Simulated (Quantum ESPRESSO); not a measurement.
A run of Quantum ESPRESSO 7.5 is set up as follows.

File pw.in:

```
&CONTROL
  calculation = 'scf'
  prefix = 'pwscf'
  outdir = './tmp'
  pseudo_dir = './pseudo'
  tprnfor = .true.
  tstress = .true.
  disk_io = 'low'
/
&SYSTEM
  ibrav = 0
  nat = 2
  ntyp = 2
  ecutwfc = 82
  nbnd = 9
  occupations = 'smearing'
  smearing = 'fd'
  degauss = 0.00367493
/
&ELECTRONS
  conv_thr = 4d-10
  electron_maxstep = 120
  mixing_beta = 0.5
/
ATOMIC_SPECIES
Si    28.0850 Si.upf
C     12.0110 C.upf
CELL_PARAMETERS angstrom
   0.0000000000    2.1790000000    2.1790000000
   2.1790000000    0.0000000000    2.1790000000
   2.1790000000    2.1790000000    0.0000000000
ATOMIC_POSITIONS angstrom
Si     0.0000000000    0.0000000000    0.0000000000
C      3.2685000000    3.2685000000    3.2685000000
K_POINTS automatic
10 10 10 0 0 0
```

File bands.in:

```
&CONTROL
  calculation = 'bands'
  prefix = 'pwscf'
  outdir = './tmp'
  pseudo_dir = './pseudo'
  disk_io = 'low'
  verbosity = 'high'
/
&SYSTEM
  ibrav = 0
  nat = 2
  ntyp = 2
  ecutwfc = 82
  nbnd = 9
  occupations = 'smearing'
  smearing = 'fd'
  degauss = 0.00367493
/
&ELECTRONS
  conv_thr = 1d-08
  electron_maxstep = 120
  mixing_beta = 0.5
  diago_full_acc = .true.
/
ATOMIC_SPECIES
Si    28.0850 Si.upf
C     12.0110 C.upf
CELL_PARAMETERS angstrom
   0.0000000000    2.1790000000    2.1790000000
   2.1790000000    0.0000000000    2.1790000000
   2.1790000000    2.1790000000    0.0000000000
ATOMIC_POSITIONS angstrom
Si     0.0000000000    0.0000000000    0.0000000000
C      3.2685000000    3.2685000000    3.2685000000
K_POINTS crystal
60
 0.0000000000  0.0000000000  0.0000000000 1
 0.0625000000  0.0000000000  0.0625000000 1
 0.1250000000  0.0000000000  0.1250000000 1
 0.1875000000  0.0000000000  0.1875000000 1
 0.2500000000  0.0000000000  0.2500000000 1
 0.3125000000  0.0000000000  0.3125000000 1
 0.3750000000  0.0000000000  0.3750000000 1
 0.4375000000  0.0000000000  0.4375000000 1
 0.5000000000  0.0000000000  0.5000000000 1
 0.5000000000  0.0625000000  0.5625000000 1
 0.5000000000  0.1250000000  0.6250000000 1
 0.5000000000  0.1875000000  0.6875000000 1
 0.5000000000  0.2500000000  0.7500000000 1
 0.4375000000  0.3125000000  0.7500000000 1
 0.3750000000  0.3750000000  0.7500000000 1
 0.3375000000  0.3375000000  0.6750000000 1
 0.3000000000  0.3000000000  0.6000000000 1
 0.2625000000  0.2625000000  0.5250000000 1
 0.2250000000  0.2250000000  0.4500000000 1
 0.1875000000  0.1875000000  0.3750000000 1
 0.1500000000  0.1500000000  0.3000000000 1
 0.1125000000  0.1125000000  0.2250000000 1
 0.0750000000  0.0750000000  0.1500000000 1
 0.0375000000  0.0375000000  0.0750000000 1
 0.0000000000  0.0000000000  0.0000000000 1
 0.0625000000  0.0625000000  0.0625000000 1
 0.1250000000  0.1250000000  0.1250000000 1
 0.1875000000  0.1875000000  0.1875000000 1
 0.2500000000  0.2500000000  0.2500000000 1
 0.3125000000  0.3125000000  0.3125000000 1
 0.3750000000  0.3750000000  0.3750000000 1
 0.4375000000  0.4375000000  0.4375000000 1
 0.5000000000  0.5000000000  0.5000000000 1
 0.5250000000  0.4500000000  0.5250000000 1
 0.5500000000  0.4000000000  0.5500000000 1
 0.5750000000  0.3500000000  0.5750000000 1
 0.6000000000  0.3000000000  0.6000000000 1
 0.6250000000  0.2500000000  0.6250000000 1
 0.5833333333  0.2500000000  0.6666666667 1
 0.5416666667  0.2500000000  0.7083333333 1
 0.5000000000  0.2500000000  0.7500000000 1
 0.5000000000  0.2857142857  0.7142857143 1
 0.5000000000  0.3214285714  0.6785714286 1
 0.5000000000  0.3571428571  0.6428571429 1
 0.5000000000  0.3928571429  0.6071428571 1
 0.5000000000  0.4285714286  0.5714285714 1
 0.5000000000  0.4642857143  0.5357142857 1
 0.5000000000  0.5000000000  0.5000000000 1
 0.4821428571  0.4821428571  0.5357142857 1
 0.4642857143  0.4642857143  0.5714285714 1
 0.4464285714  0.4464285714  0.6071428571 1
 0.4285714286  0.4285714286  0.6428571429 1
 0.4107142857  0.4107142857  0.6785714286 1
 0.3928571429  0.3928571429  0.7142857143 1
 0.3750000000  0.3750000000  0.7500000000 1
 0.6250000000  0.2500000000  0.6250000000 1
 0.5937500000  0.1875000000  0.5937500000 1
 0.5625000000  0.1250000000  0.5625000000 1
 0.5312500000  0.0625000000  0.5312500000 1
 0.5000000000  0.0000000000  0.5000000000 1
```

Potentials or basis: PseudoDojo 0.4.1 SR PBEsol standard.

Command:

```sh
$ OMP_NUM_THREADS=1 pw.x -in pw.in > pw.out
$ OMP_NUM_THREADS=1 pw.x -in bands.in > bands.out
```

Problem. Estimate the band gap on the k mesh.

Solution. 1.24 eV, indirect (least direct gap 4.46 eV).

Problem. What does it give for the band gap along the path?

Solution. 1.24 eV, indirect (least direct gap 4.46 eV).

Problem. What does it give for the pressure?

Solution. -0.2 GPa.

Levels at the corners of the path, in eV from the valence-band top:
```csv
point,band 1,band 2,band 3,band 4,band 5,band 6,band 7,band 8
Γ,-15.43,0.00,0.00,0.00,6.17,7.24,7.24,7.24
X,-10.37,-7.84,-3.22,-3.22,1.24,4.20,13.92,13.92
W,-10.13,-7.05,-5.06,-4.75,5.12,9.36,9.41,9.65
K,-10.36,-7.31,-5.62,-2.62,3.00,7.68,11.76,12.37
Γ,-15.43,0.00,0.00,0.00,6.17,7.24,7.24,7.24
L,-11.83,-8.61,-1.06,-1.06,5.36,7.14,7.14,9.92
U,-10.36,-7.31,-5.62,-2.62,3.00,7.68,11.76,12.37
W,-10.13,-7.05,-5.06,-4.75,5.12,9.36,9.41,9.65
L,-11.83,-8.61,-1.06,-1.06,5.36,7.14,7.14,9.92
K,-10.36,-7.31,-5.62,-2.62,3.00,7.68,11.76,12.37
U,-10.36,-7.31,-5.62,-2.62,3.00,7.68,11.76,12.37
X,-10.37,-7.84,-3.22,-3.22,1.24,4.20,13.92,13.92
```

**The experiment to reproduce.**

From “Insight into the structural, elastic and electronic properties of a new orthorhombic 6O-SiC polytype”, 2020, pmc:7200658, for a bulk crystal of SiC: band gap 2.4 eV (indirect).

A measured gap of SiC is 2.4 eV (indirect; quoted in “Insight into the structural, elastic and electronic properties of a new orthorhombic 6O-SiC polytype”, 2020, pmc:7200658); the calculated 1.24 eV misses it by -1.16 eV. The value is that of PBEsol, without temperature or zero-point motion. Semilocal functionals fall short of measured gaps as a rule.

Time and hardware: the PBEsol band structure behind this (2 atoms in its input) needed 14 s on one thread of AMD EPYC 7R13 (Zen 3). The host was shared, so the time is rough.
